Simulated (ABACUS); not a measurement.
# ThP (Fm-3m) in ABACUS: tuning mixing type

Aim: find the choice of mixing type that runs ThP fastest, at LDA. This setting moves, with any that are tied to it; all else stays.

Program: ABACUS 3.10.1. These are calculated values, not measurements. Logs are shortened: lines on timing, memory, paths and dates and some standing lists are left out, and cuts for length are marked.

### 1 The structure

The structure is cubic, space group Fm-3m (No. 225). Conventional cell: a = 5.824 Å, b = 5.824 Å, c = 5.824 Å, α = 90.00°, β = 90.00°, γ = 90.00°. Around Th (site symmetry m-3m) lie 6 P at 2.91 Å. Around P (site symmetry m-3m) lie 6 Th at 2.91 Å.

### 2 With mixing type broyden

Input file INPUT:

```
INPUT_PARAMETERS
suffix              ThP
calculation         scf
basis_type          lcao
pseudo_dir          ./
orbital_dir         ./
symmetry            1
dft_functional      pz
ecutwfc             123
pseudo_rcut         10
nspin               1
nbands              22
ks_solver           scalapack_gvx
smearing_method     gauss
smearing_sigma      0.00734986
scf_thr             1e-07
scf_nmax            60
mixing_type         broyden
mixing_beta         0.7
cal_force           1
cal_stress          1
out_mul             1
```

Input file STRU:

```
ATOMIC_SPECIES
Th 232.0377 Th.upf
P 30.9738 P.upf

NUMERICAL_ORBITAL
Th_confined-atom_8au_5s4p4d3f.orb
P_confined-atom_7au_3s3p2d1f.orb

LATTICE_CONSTANT
1.8897261246

LATTICE_VECTORS
0.0000000000 2.9120000000 2.9120000000
2.9120000000 0.0000000000 2.9120000000
2.9120000000 2.9120000000 0.0000000000

ATOMIC_POSITIONS
Direct

Th
0.0
1
0.5000000000 0.5000000000 0.5000000000 1 1 1

P
0.0
1
0.0000000000 0.0000000000 0.0000000000 1 1 1
```

Input file KPT:

```
K_POINTS
0
Gamma
7 7 7 0 0 0
```

Potentials or basis: PseudoDojo NC SR 0.4.1 LDA standard, unnamed-code NC actinides, TZDP LCAO (the cutoffs set its grid).

The run is started by

```bash
$ OMP_NUM_THREADS=1 mpirun -np 4 abacus > log
```

running log:

```text
[... set-up lines left out ...]
 LCAO ALGORITHM --------------- ION=   1  ELEC=   1--------------------------------

 Density error is 0.0578387754954
----------------------------------------------------------
     Energy           Rydberg                 eV
----------------------------------------------------------
 E_KohnSham     -881.6863021036      -11995.9575571585
 E_Harris       -894.8577670657      -12175.1645316509
 E_Fermi        1.1716226451         15.9407438786
----------------------------------------------------------

 LCAO ALGORITHM --------------- ION=   1  ELEC=   2--------------------------------

 Density error is 0.0263006493088
----------------------------------------------------------
     Energy           Rydberg                 eV
----------------------------------------------------------
 E_KohnSham     -881.7800835947      -11997.2335198046
 E_Harris       -876.3820786015      -11923.7898940643
 E_Fermi        1.1283394485         15.3518457775
----------------------------------------------------------

 LCAO ALGORITHM --------------- ION=   1  ELEC=   3--------------------------------

 Density error is 0.0064655906747
----------------------------------------------------------
     Energy           Rydberg                 eV
----------------------------------------------------------
 E_KohnSham     -881.8000008417      -11997.5045078513
 E_Harris       -882.6276446686      -12008.7651798122
 E_Fermi        1.1466232278         15.6006093577
----------------------------------------------------------

 LCAO ALGORITHM --------------- ION=   1  ELEC=   4--------------------------------

 Density error is 0.00169094179402
----------------------------------------------------------
     Energy           Rydberg                 eV
----------------------------------------------------------
 E_KohnSham     -881.8003606352      -11997.5094030942
 E_Harris       -881.2797026763      -11990.4254881436
 E_Fermi        1.1424052701         15.5432210990
----------------------------------------------------------

 LCAO ALGORITHM --------------- ION=   1  ELEC=   5--------------------------------

 Density error is 0.000397366495323
----------------------------------------------------------
     Energy           Rydberg                 eV
----------------------------------------------------------
 E_KohnSham     -881.8004717826      -11997.5109153320
 E_Harris       -881.9120965392      -11999.0296480597
 E_Fermi        1.1444004063         15.5703663187
----------------------------------------------------------

 LCAO ALGORITHM --------------- ION=   1  ELEC=   6--------------------------------

 Density error is 3.54160096886e-05
----------------------------------------------------------
     Energy           Rydberg                 eV
----------------------------------------------------------
 E_KohnSham     -881.8004755600      -11997.5109667259
 E_Harris       -881.7956761654      -11997.4456676117
 E_Fermi        1.1440501744         15.5656011696
----------------------------------------------------------

 LCAO ALGORITHM --------------- ION=   1  ELEC=   7--------------------------------

 Density error is 3.00701398673e-06
----------------------------------------------------------
     Energy           Rydberg                 eV
----------------------------------------------------------
 E_KohnSham     -881.8004755663      -11997.5109668109
 E_Harris       -881.8000392965      -11997.5050310569
 E_Fermi        1.1440712371         15.5658877427
----------------------------------------------------------

 LCAO ALGORITHM --------------- ION=   1  ELEC=   8--------------------------------

 Density error is 3.0782935328e-07
----------------------------------------------------------
     Energy           Rydberg                 eV
----------------------------------------------------------
 E_KohnSham     -881.8004755664      -11997.5109668126
 E_Harris       -881.8004111112      -11997.5100898547
 E_Fermi        1.1440725141         15.5659051175
----------------------------------------------------------

 LCAO ALGORITHM --------------- ION=   1  ELEC=   9--------------------------------

 Density error is 3.73032875533e-08
----------------------------------------------------------
     Energy           Rydberg                 eV
----------------------------------------------------------
 E_KohnSham     -881.8004755664      -11997.5109668126
 E_KS(sigma->0) -881.8001939012      -11997.5071345613
 E_Harris       -881.8004783158      -11997.5110042207
 E_band         -159.5684559982      -2171.0402226373
 E_one_elec     -632.2789510628      -8602.5964599171
 E_Hartree      275.4675102942       3747.9277538750
 E_xc           -109.9407846507      -1495.8211138404
 E_Ewald        -415.0476868168      -5647.0134824276
 E_entropy(-TS) -0.0005633303        -0.0076645024
 E_descf        0.0000000000         0.0000000000
 E_exx          0.0000000000         0.0000000000
 E_Fermi        1.1440727260         15.5659079995
----------------------------------------------------------

 charge density convergence is achieved
 final etot is -11997.510967 eV
 EFERMI = 15.565907999 eV

 STATE ENERGY(eV) AND OCCUPATIONS    NSPIN == 1
 1/20 kpoint (Cartesian) = 0.0000 0.0000 0.0000 (1934 pws)
       1       -260.409     0.00583090
       2       -167.720     0.00583090
       3       -167.720     0.00583090
       4       -167.720     0.00583090
       5       -68.4433     0.00583090
       6       -68.4433     0.00583090
[... 14 lines left out ...]
      21        16.7518        0.00000
      22        16.7900        0.00000

 2/20 kpoint (Cartesian) = 0.024529 0.024529 0.024529 (1930 pws)
       1       -260.409      0.0466472
       2       -167.720      0.0466472
       3       -167.720      0.0466472
       4       -167.720      0.0466472
       5       -68.4433      0.0466472
       6       -68.4433      0.0466472
[... 14 lines left out ...]
      21        17.2315        0.00000
      22        17.2315        0.00000

 3/20 kpoint (Cartesian) = 0.049058 0.049058 0.049058 (1928 pws)
       1       -260.409      0.0466472
       2       -167.720      0.0466472
       3       -167.720      0.0466472
       4       -167.720      0.0466472
       5       -68.4432      0.0466472
       6       -68.4432      0.0466472
[... 14 lines left out ...]
      21        17.6851        0.00000
      22        17.6851        0.00000

 4/20 kpoint (Cartesian) = 0.073587 0.073587 0.073587 (1931 pws)
       1       -260.409      0.0466472
       2       -167.720      0.0466472
       3       -167.720      0.0466472
       4       -167.720      0.0466472
       5       -68.4432      0.0466472
       6       -68.4432      0.0466472
[... 14 lines left out ...]
      21        17.8437        0.00000
      22        17.8437        0.00000

 5/20 kpoint (Cartesian) = 0.0000 0.0000 0.049058 (1922 pws)
       1       -260.409      0.0349854
       2       -167.720      0.0349854
       3       -167.720      0.0349854
       4       -167.720      0.0349854
       5       -68.4433      0.0349854
       6       -68.4433      0.0349854
[... 14 lines left out ...]
      21        16.9013        0.00000
      22        17.2638        0.00000

 6/20 kpoint (Cartesian) = 0.024529 0.073587 0.024529 (1925 pws)
       1       -260.409       0.139942
       2       -167.720       0.139942
       3       -167.720       0.139942
       4       -167.720       0.139942
       5       -68.4433       0.139942
       6       -68.4432       0.139942
[... 14 lines left out ...]
      21        17.3421        0.00000
      22        17.5798        0.00000

[... levels at 14 further k points ...]

 correction force for each atom along direction 1 is 3.80860e-13
 correction force for each atom along direction 2 is 7.77804e-13
 correction force for each atom along direction 3 is 4.06969e-13
------------------------------------------------------------------------------------------
 TOTAL-FORCE (eV/Angstrom)
------------------------------------------------------------------------------------------
                       Th1         0.0000000000         0.0000000000         0.0000000000
                        P1         0.0000000000         0.0000000000         0.0000000000
------------------------------------------------------------------------------------------

----------------------------------------------------------------
 TOTAL-STRESS (KBAR)
----------------------------------------------------------------
       -29.0069108806        -0.0000000000        -0.0000000000
         0.0000000000       -29.0069108806         0.0000000000
        -0.0000000000         0.0000000000       -29.0069108806
----------------------------------------------------------------
 TOTAL-PRESSURE: -29.006911 KBAR

 --------------------------------------------
 !FINAL_ETOT_IS -11997.5109668125533062 eV
 --------------------------------------------
```

mulliken.txt:

```text
 0
CALCULATE THE MULLIkEN ANALYSIS FOR EACH ATOM
 Total charge:	35
Decomposed Mulliken populations
0                             Zeta of Th              Spin 1
[... 99 lines left out ...]
SUM OVER M                                            0.0042
[... 16 lines left out ...]
fz^3                                   0              0.0159
fxz^2                                  0              0.0118
fyz^2                                  0              0.0089
fzx^2-zy^2                             0              0.0040
fxyz                                   0              0.0068
fx^3-3*xy^2                            0              0.0281
f3yx^2-y^3                             0              0.0120
SUM OVER M                                            0.0876
SUM OVER M+Zeta                                       0.0876

SUM OVER M+Zeta+L                                     5.2145

Total Charge on atom:                  P              5.2145
```

It took 18 s on 4 MPI ranks of Intel Xeon 6975P-C (Granite Rapids), shared host; peak memory 0.72 GiB.

What came out:

```yaml
Free_energy: -11997.5110 eV
Pressure: -2.9 GPa
Band_gap_on_the_k_mesh: none (metal or under the smearing width)
Mulliken_charges: Th +0.21; P -0.21 e
```

### 3 With mixing type pulay

INPUT, as its differences from that of step 2:

```diff
@@ -17,3 +17,3 @@
 scf_nmax            60
-mixing_type         broyden
+mixing_type         pulay
 mixing_beta         0.7
```

STRU is that of step 2.

KPT is that of step 2.

Potentials or basis: PseudoDojo NC SR 0.4.1 LDA standard, unnamed-code NC actinides, TZDP LCAO (the cutoffs set its grid).

The run is started by

```bash
$ OMP_NUM_THREADS=1 mpirun -np 4 abacus > log
```

Wall time 18 s (4 MPI ranks of Intel Xeon 6975P-C (Granite Rapids), shared host); peak memory 0.72 GiB.

The run converged. Its results:

```
Free energy            : -11997.5110 eV
Pressure               : -2.9 GPa
Band gap on the k mesh : none (metal or under the smearing width)
Mulliken charges       : Th +0.21; P -0.21 e
```

### 4 With mixing type plain

INPUT, as its differences from that of step 3:

```diff
@@ -17,3 +17,3 @@
 scf_nmax            60
-mixing_type         pulay
+mixing_type         plain
 mixing_beta         0.7
```

STRU is that of step 3.

KPT is that of step 3.

The run is started by

```bash
$ OMP_NUM_THREADS=1 mpirun -np 4 abacus > log
```

Wall time 49 s (4 MPI ranks of Intel Xeon 6975P-C (Granite Rapids), shared host); peak memory 0.72 GiB.

Results (log left out):

* Free energy: -11997.5110 eV
* Pressure: -2.9 GPa
* Band gap on the k mesh: none (metal or under the smearing width)
* Mulliken charges: Th +0.21; P -0.21 e

### 5 Result

```tsv
mixing type	energy less the last converged row (meV/atom)	SCF cycles	wall time (s)
broyden	0.00	9	18
pulay	0.00	9	18
plain	0.00	29	49
```

Fastest here: pulay (18 s), level within noise with broyden; slowest of those that converged: plain (49 s). These are single runs, one after another on one machine, so differences under about a fifth mean little.

Caveats: the atomic orbitals were generated for these runs and aren't a published set; spin-orbit coupling is left out, which moves the levels of the heavy elements; the basis of atomic orbitals isn't converged, which shifts pressures, moduli and gaps.
